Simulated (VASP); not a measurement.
Input of a VASP 6.6.1 run:

Contents of INCAR:

```
SYSTEM = SnSb
ALGO = Normal ; EDIFF = 1E-6
ENCUT = 520 ; ISIF = 2
ISMEAR = 0 ; LASPH = .True.
LCHARG = .True. ; LELF = .True.
LREAL = .False. ; LVHAR = .True.
LWAVE = .False. ; NBANDS = 16
NELM = 100 ; PREC = Accurate
SIGMA = 0.1
```

File KPOINTS:

```
k-points
0
Gamma
  12 12 12
  0 0 0
```

Contents of POSCAR:

```
SnSb
1.0
    0.0000000000      3.0195716590      3.0195716590
    3.0195716590      0.0000000000      3.0195716590
    3.0195716590      3.0195716590      0.0000000000
Sn Sb
1 1
Direct
    0.0000000000      0.0000000000      0.0000000000
    0.5000000000      0.5000000000      0.5000000000
```

Potentials or basis: VASP PAW LDA potentials, release 64 (Sn_d, Sb).

Run with:

```bash
$ cat potpaw_LDA.64/Sn_d/POTCAR potpaw_LDA.64/Sb/POTCAR > POTCAR
$ mpirun -np 1 vasp_std > vasp.out
```

Estimate the pressure.

0.1 GPa.

Estimate the band gap on the k mesh.

none (metal or under the smearing width).

Spin-orbit coupling is left out, which matters for the levels of Sb.

Run time: the LDA single point behind this (2 atoms in its input) needed 25 s of wall time on one MPI rank of AMD EPYC 9R14 (Zen 4). The host was shared, so the time is rough.
